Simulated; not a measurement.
**Calculated electric field gradients for SrYGa₃O₇**

The cell is a Materials Project structure (computed, not necessarily an observed phase), taken as it stands.

Space group Cmm2 (No. 35); a = 11.1752, b = 11.5015, c = 5.2984 Å.

| site | Wyckoff | site symmetry | x | y | z |
| --- | --- | --- | --- | --- | --- |
| Sr | 4e | m.. | 0.5000 | 0.6625 | 0.5085 |
| Y | 4d | .m. | 0.6596 | 0.0000 | 0.4821 |
| Ga5 | 4e | m.. | 0.5000 | 0.8609 | 0.9647 |
| Ga6 | 4d | .m. | 0.8498 | 0.0000 | 0.0326 |
| Ga9 | 4c | ..2 | 0.2500 | 0.2500 | 0.0083 |
| O11 | 2a | mm2 | 0.0000 | 0.0000 | 0.1757 |
| O12 | 2b | mm2 | 0.5000 | 0.0000 | 0.7785 |
| O13 | 4e | m.. | 0.5000 | 0.8764 | 0.3081 |
| O14 | 4d | .m. | 0.8406 | 0.0000 | 0.6919 |
| O17 | 8f | 1 | 0.6269 | 0.7915 | 0.7956 |
| O18 | 8f | 1 | 0.7767 | 0.1216 | 0.2177 |

One atom of each set is listed; the run and its k-mesh use a cell of 24 atoms with edges of 8.02, 8.02, 5.30 Å.

Level of theory: DFT, r2SCAN, plane waves and PAW, scalar-relativistic, 500 eV cutoff, Γ-centred 3×3×5 k-points, Fermi–Dirac smearing 0.02 eV.

V_zz is the principal component of the electric field gradient with the largest magnitude, η = (V_xx − V_yy)/V_zz and C_Q = eQV_zz/h.

⁸⁷Sr: I = 9/2, Q = 305.0 mb; ⁷¹Ga: I = 3/2, Q = 107.0 mb; ¹⁷O: I = 5/2, Q = -25.58 mb. Quadrupole moments are those of Pyykkö's year-2017 table.

```json
{"site": "Sr", "atoms": "2", "first shell": "8 O at 2.55–2.97 Å", "V_zz (10²¹ V/m²)": "-8.65", "η": "0.63", "C_Q (MHz)": "-63.8"}
{"site": "Y", "atoms": "2", "first shell": "6 O at 2.31–2.46 Å", "V_zz (10²¹ V/m²)": "-11.99", "η": "0.25", "C_Q (MHz)": "–"}
{"site": "Ga5", "atoms": "2", "first shell": "4 O at 1.83–1.88 Å", "V_zz (10²¹ V/m²)": "-6.43", "η": "0.66", "C_Q (MHz)": "-16.6"}
{"site": "Ga6", "atoms": "2", "first shell": "4 O at 1.81–1.89 Å", "V_zz (10²¹ V/m²)": "-7.20", "η": "0.47", "C_Q (MHz)": "-18.6"}
{"site": "Ga9", "atoms": "2", "first shell": "4 O at 1.84–1.87 Å", "V_zz (10²¹ V/m²)": "3.49", "η": "0.61", "C_Q (MHz)": "9.03"}
{"site": "O11", "atoms": "1", "first shell": "2 Ga at 1.84 Å, angle 131°; also 2 Sr at 2.57 Å", "V_zz (10²¹ V/m²)": "5.89", "η": "0.62", "C_Q (MHz)": "-3.64"}
{"site": "O12", "atoms": "1", "first shell": "2 Ga at 1.88 Å, 2 Y at 2.38 Å", "V_zz (10²¹ V/m²)": "-3.36", "η": "0.27", "C_Q (MHz)": "2.08"}
{"site": "O13", "atoms": "2", "first shell": "1 Ga at 1.83 Å; also 2 Y at 2.46 Å, 1 Sr at 2.68 Å", "V_zz (10²¹ V/m²)": "7.06", "η": "0.14", "C_Q (MHz)": "-4.37"}
{"site": "O14", "atoms": "2", "first shell": "1 Ga at 1.81 Å, 1 Y at 2.31 Å, angle 122°; also 2 Sr at 2.76 Å", "V_zz (10²¹ V/m²)": "6.75", "η": "0.31", "C_Q (MHz)": "-4.18"}
{"site": "O17", "atoms": "4", "first shell": "2 Ga at 1.84–1.86 Å, angle 113°; also 1 Sr at 2.55 Å, 1 Y at 2.94 Å", "V_zz (10²¹ V/m²)": "-5.34", "η": "0.49", "C_Q (MHz)": "3.30"}
{"site": "O18", "atoms": "4", "first shell": "2 Ga at 1.87–1.89 Å, 1 Y at 2.37 Å; also 1 Sr at 2.97 Å", "V_zz (10²¹ V/m²)": "-5.44", "η": "0.61", "C_Q (MHz)": "3.37"}
```

At O11 V_zz runs parallel to the line that joins its two neighbours (within 1°). At O13 V_zz points along its bond to Ga (within 6°). At O14 V_zz points along the shorter of its two bonds, to Ga (within 2°).

Y has no stable isotope with a ground-state quadrupole moment in the table, so no C_Q is given.

At this cell the principal stresses reach 5 GPa in size with r2SCAN, which can matter for small gradients. The largest force is 0.4 eV/Å, so the atoms aren't at the calculated equilibrium and relaxing them would move these values. Without spin–orbit coupling (the program notes it for Sr and Y) the gradients can shift by some per cent, and by up to a factor of two, as the program warns.

The run took 3.2 min of wall time (3.2 min of CPU time) and 1.3 GiB at its peak, on 1 thread of Arm Neoverse V1 (aarch64; 8 cores open to the job, memory cap 2.5 GiB, no GPU), a shared host with a load of 0.4 a core.
